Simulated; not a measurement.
Runs of the program on MgAl2S4. Symmetry: R-3m, No. 166, trigonal system. Conventional cell: a = 3.715 Å, b = 3.715 Å, c = 38.883 Å, α = 90.00°, β = 90.00°, γ = 120.00°. S (site symmetry 3m) has 1 Al at 2.17 Å as nearest neighbours. Around S (site symmetry 3m) lie 3 Al at 2.35 Å. Al (site symmetry 3m) has 4 S at 2.17 to 2.35 Å as nearest neighbours. Mg (site symmetry -3m) is surrounded by 6 S at 2.55 Å. The cell comes from a database or a generator and needn't be the stable form of this composition.

```csv
level,gap on the mesh (eV),pressure (GPa),relaxed volume (Å³/atom)
PBE+D3(BJ),2.05,0.0,20.23
PBE,2.00,0.0,22.57
PBE+D3(BJ)-ATM,2.06,0.0,(a)
PBE+D4,2.05,0.0,(b)
```

Alike in all rows: task relaxation of cell and atoms; potentials or basis built-in PAW; no spin polarisation; cell relaxed; k mesh 8 × 8 × 8; cutoff (eV) 420; smearing fermi-dirac 0.05 eV.

Task: Estimate the missing entries.

Result: (a) 20.35; (b) 20.26.

Caveats: the plane-wave basis is chosen anew once the cell has moved, so the energies of steps on either side of that aren't comparable.

A k mesh can miss the band edges.

Time and hardware: 4 timed runs behind this (inputs of 7 atoms) needed 16 to 24 s of wall time each, on 4 threads of Intel Xeon Platinum 8488C (Sapphire Rapids). The hosts were shared with other jobs. The program was a development build.
